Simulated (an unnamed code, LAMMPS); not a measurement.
**An extra electron or hole in amorphous Al2O3 (175 atoms)**

Does an extra electron or hole in amorphous Al2O3 (175 atoms) stay spread out, or do the atoms trap it?

Main program and level: unnamed code; Kohn-Sham DFT, PBE, PAW (set soft_2), plane waves.

## 1. The starting structure

The cell holds 175 atoms: 70 Al and 105 O. Its edges and angles: a = 12.116 Å, b = 12.116 Å, c = 12.116 Å, α = 90.0°, β = 90.0°, γ = 90.0°. 175 atoms (70 Al, 105 O) placed at random at 3 g/cm³, melted at 5000 K for 10 ps at fixed volume with the Morse and Coulomb pair potential with partial charges (Pedone, Malavasi, Menziani, Cormack and Segre, J. Phys. Chem. B 110, 11780 (2006)). Quenched from 5000 K to 300 K at 50 K/ps and fixed volume, held 10 ps at zero pressure.

What the set-up can't give: The quench rate of 50 K/ps far exceeds what a furnace or splat quench reaches, so expect more defects and frozen-in strain than in a real sample. The network of bonds at the start is that of the classical potential that made the cell, and needn't be the one that DFT or experiment would give. Only the Γ point is sampled, in a cell whose shortest periodic width is 12 Å.

## 2. Single point at the start

The forces at the start show how far the geometry lies from a minimum of this functional.

Input file input.yaml:

```yaml
crystal:
  lattice:
    - [12.11643, 0.0, 0.0]
    - [0.0, 12.11643, 0.0]
    - [0.0, 0.0, 12.11643]
  atoms:
    - { symbol: Al, position: [0.19202, 0.66323, 0.79356] }
    - { symbol: Al, position: [0.14297, 0.71208, 0.54516] }
    - { symbol: Al, position: [0.76334, 0.16082, 0.4618] }
    - { symbol: Al, position: [0.84648, 0.75763, 0.55763] }
    - { symbol: Al, position: [0.45159, 0.55555, 0.2241] }
    - { symbol: Al, position: [0.96742, 0.13803, 0.24926] }
    - { symbol: Al, position: [0.5425, 0.69139, 0.05387] }
    - { symbol: Al, position: [0.17608, 0.39202, 0.74111] }
    - { symbol: Al, position: [0.10664, 0.14831, 0.79958] }
    - { symbol: Al, position: [0.68382, 0.62639, 0.29918] }
    - { symbol: Al, position: [0.19758, 0.99725, 0.55118] }
    - { symbol: Al, position: [0.53766, 0.22466, 0.1451] }
    - { symbol: Al, position: [0.36537, 0.17978, 0.47974] }
    - { symbol: Al, position: [0.99129, 0.76309, 0.73318] }
    - { symbol: Al, position: [0.3359, 0.62123, 0.41536] }
    - { symbol: Al, position: [0.65752, 0.39981, 0.38043] }
    - { symbol: Al, position: [0.06933, 0.02138, 0.99102] }
    - { symbol: Al, position: [0.15926, 0.59533, 0.20885] }
    - { symbol: Al, position: [0.01345, 0.55119, 0.41225] }
    - { symbol: Al, position: [0.73288, 0.87644, 0.37621] }
    - { symbol: Al, position: [0.00412, 0.79065, 0.99178] }
    - { symbol: Al, position: [0.29035, 0.63108, 0.03681] }
    - { symbol: Al, position: [0.67242, 0.45166, 0.1292] }
    - { symbol: Al, position: [0.42372, 0.33674, 0.33545] }
    - { symbol: Al, position: [0.59333, 0.0287, 0.94055] }
    - { symbol: Al, position: [0.4736, 0.44135, 0.53768] }
    - { symbol: Al, position: [0.75022, 0.33153, 0.61849] }
    - { symbol: Al, position: [0.36594, 0.24083, 0.77754] }
    - { symbol: Al, position: [0.94279, 0.33285, 0.79686] }
    - { symbol: Al, position: [0.96134, 0.56681, 0.94855] }
    - { symbol: Al, position: [0.52928, 0.43041, 0.96711] }
    - { symbol: Al, position: [0.93073, 0.66638, 0.2001] }
    [... 137 atom lines left out ...]
    - { symbol: O, position: [0.30412, 0.27642, 0.38203] }
    - { symbol: O, position: [0.45366, 0.76374, 0.93629] }
    - { symbol: O, position: [0.45498, 0.14592, 0.70272] }
    - { symbol: O, position: [0.78215, 0.47744, 0.05148] }
    - { symbol: O, position: [0.44946, 0.2938, 0.53729] }
    - { symbol: O, position: [0.51792, 0.42158, 0.39883] }
kpoints:
  mp_grid: { grid: [1, 1, 1] }
hamiltonian:
  xc: pbe
scf:
  occupations: { method: fixed }
output:
  forces: true
```

Launch:

```bash
dft run input.yaml --threads 4 --pin off --max-ram 15872MiB --backend cpu --events-out ev --progress --plain --runs-dir out
```

Numbers of over 12 decimals in the logs are rounded to 6 here.

Output:

```text
[...]
Pseudopotentials: kind: paw
Pseudopotential: Al, paw, valence charge 3, recommended cutoff 420 eV (normal), Al.paw
Pseudopotential: O, paw, valence charge 6, recommended cutoff 420 eV (normal), O.paw
[...]
Crystal: 175 atoms, lattice volume = 1778.787 Å³
Basis set: ecut = 420 eV, 34697 PW (Γ), exchange–correlation on 162×162×162 points (8 copies of the dense FFT grid, shifted against one another)
Bands: 595, of which v1, the nominal top of the filled ones, is band 420 counted from 1 (419 counted from 0)
Symmetry: 1 space group operations
Space group: P1 (ITA 1), of the structure as read, at distance tolerance 1.2e-4 Å
k-points: 1
[...]
Initial density: superposition of atomic densities (neutral atoms: chi_scale 0, normalization atom), corrected by the library's trained network
Initial wavefunctions: pseudopotential atomic-orbital guess
[...]
SCF iter   1: F=—  HF=-97425.828565 eV  |F-HF|=—  |Δ(HF+E_count)|=         —  Δρ=2.54e-3  dr2=1.57e-1  ethr=1.77e-3  ⟨swp⟩=6.0  Hψ=1913  notcnv=0  defer=171
preconditioner: auto → Resta (q_TF=auto, 2.408 Å⁻¹)  ε∞=3.5  [insulator: Δε(μ)=3.703 eV  Ē_g=16.249 eV  n_scr=436 (ndim 8)  ℏωp=25.5 eV  f_vac=0.021  ε∞_Penn≈3.5]
SCF iter   2: F=—  HF=-97425.831486 eV  |F-HF|=—  |Δ(HF+E_count)|=   2.92e-3  Δρ=1.37e-3  dr2=3.66e-2  ethr=1.87e-5  ⟨swp⟩=2.0  Hψ=885  notcnv=0  defer=173
SCF iter   3: F=—  HF=-97425.835216 eV  |F-HF|=—  |Δ(HF+E_count)|=   3.73e-3  Δρ=5.56e-4  dr2=8.31e-3  ethr=4.36e-6  ⟨swp⟩=2.0  Hψ=747  notcnv=0  defer=130
automatic band count: iteration 3 solves 552 bands in place of 595: the levels show a gap, and the empty bands left out lie too high to hold charge; the band table lists the bands solved (type scf.n_extra_bands for more)
SCF iter   4: F=—  HF=-97425.834880 eV  |F-HF|=—  |Δ(HF+E_count)|=   3.37e-4  Δρ=1.78e-4  dr2=4.88e-4  ethr=9.90e-7  ⟨swp⟩=2.0  Hψ=759  notcnv=0  defer=130
SCF iter   5: F=—  HF=-97425.834970 eV  |F-HF|=—  |Δ(HF+E_count)|=   9.07e-5  Δρ=1.02e-4  dr2=1.43e-4  ethr=5.81e-8  ⟨swp⟩=2.0  Hψ=845  notcnv=0  defer=128
SCF iter   6: F=—  HF=-97425.834969 eV  |F-HF|=—  |Δ(HF+E_count)|=   1.11e-6  Δρ=2.35e-5  dr2=8.90e-6  ethr=1.71e-8  ⟨swp⟩=2.0  Hψ=845  notcnv=0  defer=125
SCF iter   7: F=—  HF=-97425.840047 eV  |F-HF|=—  |Δ(HF+E_count)|=   5.08e-3  Δρ=1.30e-5  dr2=2.14e-6  ethr=1.06e-9  ⟨swp⟩=2.0  Hψ=972  notcnv=0  defer=125
SCF iter   8: F=—  HF=-97425.840048 eV  |F-HF|=—  |Δ(HF+E_count)|=   1.32e-6  Δρ=6.26e-6  dr2=5.88e-7  ethr=2.54e-10  ⟨swp⟩=2.0  Hψ=845  notcnv=0  defer=125
SCF iter   9: F=-97425.840049 eV  HF=-97425.840049 eV  |F-HF|=1.96e-8  |Δ(HF+E_count)|=   2.02e-7  Δρ=2.36e-6  dr2=7.43e-8  ethr=1.19e-11  ⟨swp⟩=3.0  Hψ=1852  notcnv=0
SCF 1 converged in 9 iterations: F = -97425.840049 eV  dr2 = 7.43e-8
[...]
SCF converged after 9 iterations
Free energy (F): -97425.840049 eV
Harris-Foulkes:  -97425.840049 eV  (|F-HF|=1.96e-8)
Internal energy: -97425.840049 eV  (E = F + TS)
E sigma→0 (E₀):  -97425.840049 eV
Fermi energy:    6.410669 eV
--- Per-component energies (eV) ---
[...]
Σ components = -97425.840049   (vs F -97425.840049, Δ=0.00e0)
--- Forces (eV/Å), atoms counted from 1 ---
  atom   1  Al     0.50221466    -0.19522017     2.08571535
  atom   2  Al    -0.04494435     0.16050797    -0.37917342
  atom   3  Al    -1.19482538     1.69454525     0.67518107
  atom   4  Al     1.67411330    -1.00430751     0.38590552
[...]
atom 175  O      0.01174744     2.08771241    -0.04865744
  max |Σ_I F_I| component: 3.78e-4 eV/Å
```

The job ended after 25 s (4 threads of Intel Xeon Platinum 8488C (Sapphire Rapids), shared host; peak memory 2.5 GiB).

In the SCF lines HF is the Harris–Foulkes energy and dr2 the Hartree energy of the density residual, in eV; the loop may stop once dr2 is under the threshold and the program's other checks hold. Hψ counts applications of the Hamiltonian.

The r.m.s. force at the start is 1.1 eV/Å.

## 3. Relaxation

With the cell held, the atoms are moved downhill towards a nearby minimum.

Input file input.yaml:

```yaml
crystal:
  lattice:
    - [12.11643, 0.0, 0.0]
    - [0.0, 12.11643, 0.0]
    - [0.0, 0.0, 12.11643]
  atoms:
    [... the 175 atom lines of step 2 ...]
kpoints:
  mp_grid: { grid: [1, 1, 1] }
hamiltonian:
  xc: pbe
scf:
  occupations: { method: fixed }
output:
  forces: true
relax:
  f_tol: 0.05
  max_steps: 120
```

Output:

```text
[...]
Crystal: 175 atoms, lattice volume = 1778.787 Å³
Basis set: ecut = 420 eV, 34697 PW (Γ), exchange–correlation on 162×162×162 points (8 copies of the dense FFT grid, shifted against one another)
Bands: 595, of which v1, the nominal top of the filled ones, is band 420 counted from 1 (419 counted from 0)
Symmetry: 1 space group operations
[...]
k-points: 1
[...]
SCF iter   1: F=—  HF=-97425.828569 eV  |F-HF|=—  |Δ(HF+E_count)|=         —  Δρ=2.54e-3  dr2=1.57e-1  ethr=1.77e-3  ⟨swp⟩=6.0  Hψ=1913  notcnv=0  defer=171
[...]
SCF iter   6: F=-97425.840045 eV  HF=-97425.840043 eV  |F-HF|=2.60e-6  |Δ(HF+E_count)|=   3.63e-6  Δρ=2.34e-5  dr2=8.91e-6  ethr=7.44e-9  ⟨swp⟩=2.0  Hψ=1821  notcnv=0
SCF 1 converged in 6 iterations: F = -97425.840045 eV  dr2 = 8.91e-6
[...]
relax step   1: F+E_penalty+E_count = -97425.84004520 eV  Δ(F+E_penalty+E_count) = +0.000e0 eV  max|allowed force component| = 4.661e0 eV/Å  Δτ_max = 0.0000 Å  (6 SCF iters, dr2 threshold 6.25e-5 eV, accepted)
[... from here on, the SCF cycles and remarks between the steps are left out ...]
relax step   2: F+E_penalty+E_count = -97431.85922675 eV  Δ(F+E_penalty+E_count) = -6.019e0 eV  max|allowed force component| = 2.901e0 eV/Å  Δτ_max = 0.0972 Å  (6 SCF iters, dr2 threshold 1.00e-4 eV, accepted)
relax step   3: F+E_penalty+E_count = -97436.65340418 eV  Δ(F+E_penalty+E_count) = -4.794e0 eV  max|allowed force component| = 9.663e-1 eV/Å  Δτ_max = 0.2000 Å  (6 SCF iters, dr2 threshold 1.00e-4 eV, accepted)
relax step   4: F+E_penalty+E_count = -97437.87407935 eV  Δ(F+E_penalty+E_count) = -1.221e0 eV  max|allowed force component| = 1.732e-1 eV/Å  Δτ_max = 0.2000 Å  (7 SCF iters, dr2 threshold 1.00e-4 eV, accepted)
relax step   5: F+E_penalty+E_count = -97438.05085244 eV  Δ(F+E_penalty+E_count) = -1.768e-1 eV  max|allowed force component| = 1.032e-1 eV/Å  Δτ_max = 0.2000 Å  (10 SCF iters, accepted)
relax step   6: F+E_penalty+E_count = -97438.12539005 eV  Δ(F+E_penalty+E_count) = -7.454e-2 eV  max|allowed force component| = 1.273e-1 eV/Å  Δτ_max = 0.2000 Å  (10 SCF iters, accepted)
relax step   7: F+E_penalty+E_count = -97438.19098094 eV  Δ(F+E_penalty+E_count) = -6.559e-2 eV  max|allowed force component| = 1.554e-1 eV/Å  Δτ_max = 0.2000 Å  (7 SCF iters, dr2 threshold 5.75e-6 eV, accepted)
relax step   8: F+E_penalty+E_count = -97438.19470148 eV  Δ(F+E_penalty+E_count) = -3.721e-3 eV  max|allowed force component| = 6.221e-1 eV/Å  Δτ_max = 0.1931 Å  (7 SCF iters, dr2 threshold 2.42e-5 eV, accepted)
relax step   9: F+E_penalty+E_count = -97438.43730493 eV  Δ(F+E_penalty+E_count) = -2.426e-1 eV  max|allowed force component| = 1.988e-1 eV/Å  Δτ_max = 0.2000 Å  (6 SCF iters, dr2 threshold 1.00e-4 eV, accepted)
relax step  10: F+E_penalty+E_count = -97438.56701014 eV  Δ(F+E_penalty+E_count) = -1.297e-1 eV  max|allowed force component| = 2.860e-1 eV/Å  Δτ_max = 0.2000 Å  (7 SCF iters, dr2 threshold 4.04e-6 eV, accepted)
relax step  11: F+E_penalty+E_count = -97438.70932088 eV  Δ(F+E_penalty+E_count) = -1.423e-1 eV  max|allowed force component| = 3.658e-1 eV/Å  Δτ_max = 0.1964 Å  (7 SCF iters, dr2 threshold 8.35e-6 eV, accepted)
relax step  12: F+E_penalty+E_count = -97439.02883424 eV  Δ(F+E_penalty+E_count) = -3.195e-1 eV  max|allowed force component| = 5.515e-1 eV/Å  Δτ_max = 0.2000 Å  (6 SCF iters, dr2 threshold 1.00e-4 eV, accepted)
relax step  13: F+E_penalty+E_count = -97439.29361845 eV  Δ(F+E_penalty+E_count) = -2.648e-1 eV  max|allowed force component| = 6.411e-1 eV/Å  Δτ_max = 0.1943 Å  (6 SCF iters, dr2 threshold 1.00e-4 eV, accepted)
relax step  14: F+E_penalty+E_count = -97439.73214706 eV  Δ(F+E_penalty+E_count) = -4.385e-1 eV  max|allowed force component| = 2.716e-1 eV/Å  Δτ_max = 0.2000 Å  (6 SCF iters, dr2 threshold 1.00e-4 eV, accepted)
relax step  15: F+E_penalty+E_count = -97439.91203225 eV  Δ(F+E_penalty+E_count) = -1.799e-1 eV  max|allowed force component| = 8.222e-2 eV/Å  Δτ_max = 0.2000 Å  (7 SCF iters, dr2 threshold 1.32e-5 eV, accepted)
relax step  16: F+E_penalty+E_count = -97439.97156339 eV  Δ(F+E_penalty+E_count) = -5.953e-2 eV  max|allowed force component| = 5.088e-2 eV/Å  Δτ_max = 0.1470 Å  (9 SCF iters, accepted)
relax step  17: F+E_penalty+E_count = -97439.97237457 eV  Δ(F+E_penalty+E_count) = -8.112e-4 eV  max|allowed force component| = 7.572e-2 eV/Å  Δτ_max = 0.1862 Å  (9 SCF iters, accepted)
relax step  18: F+E_penalty+E_count = -97439.97929083 eV  Δ(F+E_penalty+E_count) = -6.916e-3 eV  max|allowed force component| = 6.272e-2 eV/Å  Δτ_max = 0.1363 Å  (9 SCF iters, accepted)
relax step  19: F+E_penalty+E_count = -97439.98084776 eV  Δ(F+E_penalty+E_count) = -1.557e-3 eV  max|allowed force component| = 3.188e-2 eV/Å  Δτ_max = 0.0183 Å  (6 SCF iters, dr2 threshold 2.70e-6 eV, accepted)
relax step  20: F+E_penalty+E_count = -97439.98084785 eV  Δ(F+E_penalty+E_count) = -9.565e-8 eV  max|allowed force component| = 3.191e-2 eV/Å  Δτ_max = 0.0000 Å  (4 SCF iters, accepted)
SCF converged after 4 iterations
Free energy (F): -97439.980848 eV
[...]
Internal energy: -97439.980848 eV  (E = F + TS)
E sigma→0 (E₀):  -97439.980848 eV
Fermi energy:    6.103948 eV
[...]
Σ components = -97439.980848   (vs F -97439.980848, Δ=0.00e0)
--- Forces (eV/Å), atoms counted from 1 ---
  atom   1  Al    -0.00394935    -0.00547436    -0.00609410
  atom   2  Al     0.00219283    -0.00115024    -0.00014051
  atom   3  Al    -0.00348705     0.00258936    -0.00277791
  atom   4  Al    -0.00408632    -0.03191048    -0.00780382
[...]
atom 175  O     -0.00270985    -0.00140889    -0.00126057
  max |Σ_I F_I| component: 4.30e-4 eV/Å
--- Relaxed structure (20 steps of the walk, 20 accepted, 0 SCFs on fresh bases) ---
  F+E_penalty+E_count = -97439.98084785 eV   max|allowed force component| = 3.191e-2 eV/Å
  atoms:
    - { symbol: Al, position: [0.219879, 0.701929, 0.790859] }
    - { symbol: Al, position: [0.156697, 0.721108, 0.538933] }
    - { symbol: Al, position: [0.767423, 0.167796, 0.468675] }
    - { symbol: Al, position: [0.847195, 0.752370, 0.568124] }
[...]
- { symbol: O, position: [0.508100, 0.425417, 0.396913] }
```

Elapsed: 4.2 min, on 4 threads; peak memory 2.5 GiB; 16 min of CPU time.

The relaxation converged after 20 steps, 14.1 eV below its start, with a largest force component of 0.032 eV/Å.

(Continued in part 2 of 4.)

[Logs are printed without paths, hosts, clocks, repeated set-up lines and the standing remarks that a program may print on its own settings, such as how far it seeks lower states.]

[Hosts, paths, dates, database ids (printed as entryN), source tags and the programs' standing remarks are cut or masked in the printed files.]
